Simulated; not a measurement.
A crystal relaxed with r2SCAN has space group I-4 (No. 82) and a = 5.818 Å, c = 10.891 Å.

```
atom  site       x       y       z
  Xx    2b  0.5000  0.5000  0.0000
  Ga    2c  0.0000  0.5000  0.2500
  Ag    2d  0.5000  0.0000  0.2500
  Ag    2a  0.0000  0.0000  0.0000
   S    8g  0.2245  0.2653  0.3684
```

With r2SCAN the gap is 1.17 eV and direct, at Γ. The HSE06 gap is direct at Γ: 1.83 eV. PBE gives a direct gap of 0.73 eV at Γ. Meshes: r2SCAN 6×6×6, HSE06 4×4×4, PBE 6×6×6.

**Question.** Which element is Xx?
A. Al
B. In
C. B
D. Tl

**Answer.** B. Xx is In: an 8-atom cell of InGaAg2S4 (I-4) from a materials database. In is surrounded by 4 S at 2.48 Å; Ga is surrounded by 4 S at 2.29 Å; Ag is surrounded by 4 S at 2.57 Å; Ag is surrounded by 4 S at 2.55 Å; S is surrounded by 1 Ga at 2.29 Å and 1 In at 2.48 Å and 2 Ag at 2.55–2.57 Å.

Calculated for a static, non-magnetic cell.

The runs are scalar-relativistic, without spin-orbit coupling.

Cost: 6 timed runs behind this (inputs of 8 atoms) took 32 s to 6.3 min of wall time each (median 87 s), on 4 threads of Arm Neoverse N1. The hosts were shared with other jobs. The program was a development build.
